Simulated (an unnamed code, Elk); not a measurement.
**Na K-edge absorption of NaF**

```yaml
crystal:
  lattice:
    - [0.00000, 2.32330, 2.32330]
    - [2.32330, 0.00000, 2.32330]
    - [2.32330, 2.32330, 0.00000]
  atoms:
    - { symbol: Na, position: [0.00000, 0.00000, 0.00000] }
    - { symbol: F, position: [0.50000, 0.50000, 0.50000] }
```

Atoms are numbered in the order listed.

The cell is a measured one (Crystallography Open Database entry 9007459); the temperature and pressure of the measurement aren't taken into account, and nothing was relaxed.

Theory: Elk 11.2.3 with local patches, DFT, PBE, all-electron APW+lo, Dirac cores, scalar-relativistic bands.

Numerical set-up: a Γ-centred 10×10×10 k mesh, Fermi–Dirac smearing of 0.272 eV, R·Kmax = 8 on the mean sphere radius, lmax = 10, no spin polarisation; Elk's stock basis has no local orbital for empty d or f shells, so empty levels can lie too high; the unnamed code's LAPW agrees with Elk's plain run of this crystal within 0.15 eV in the gap (where the two part, Elk's levels and gaps are left out).

The Na 1s shell is put among the bands by a local orbital, and Im ε is summed over dipole transitions between independent particles: no core hole and no many-body shifts, Lorentzian width 0.27 eV, then smoothed by a Gaussian of σ = 0.45 eV. The mean is that of the xx, yy and zz components. Energies count from the threshold (the core level to the lowest empty state), 1030 eV on the Kohn–Sham scale; measured edges lie higher. Heights depend on the basis. Peak positions grow less certain, by 1 to 2 eV, past some 12 eV over an onset, and fine ripples come from the finite k mesh.

Problem. Where do the distinct peaks (prominence of 5 units or more within the range shown) of the orientation-averaged spectrum lie (height, with the largest as 100)?

Solution. 6.8 eV (33), 13.5 eV (100).

Problem. Tabulate the spectrum, scaled to 100 at the maximum of the mean.

Solution. 
```csv
E − threshold (eV),mean
-1.4,1
-0.5,1
0.5,2
1.4,3
2.4,6
3.3,12
4.3,20
5.3,24
6.2,28
7.2,31
8.1,17
9.1,16
10.0,21
11.0,33
11.9,53
12.9,86
13.8,92
14.8,48
15.7,32
16.7,22
17.6,22
```

Wall-clock with 2 atoms in the input: unnamed code, 7.8 s, on one thread (processor not recorded). The unnamed code was a development build.
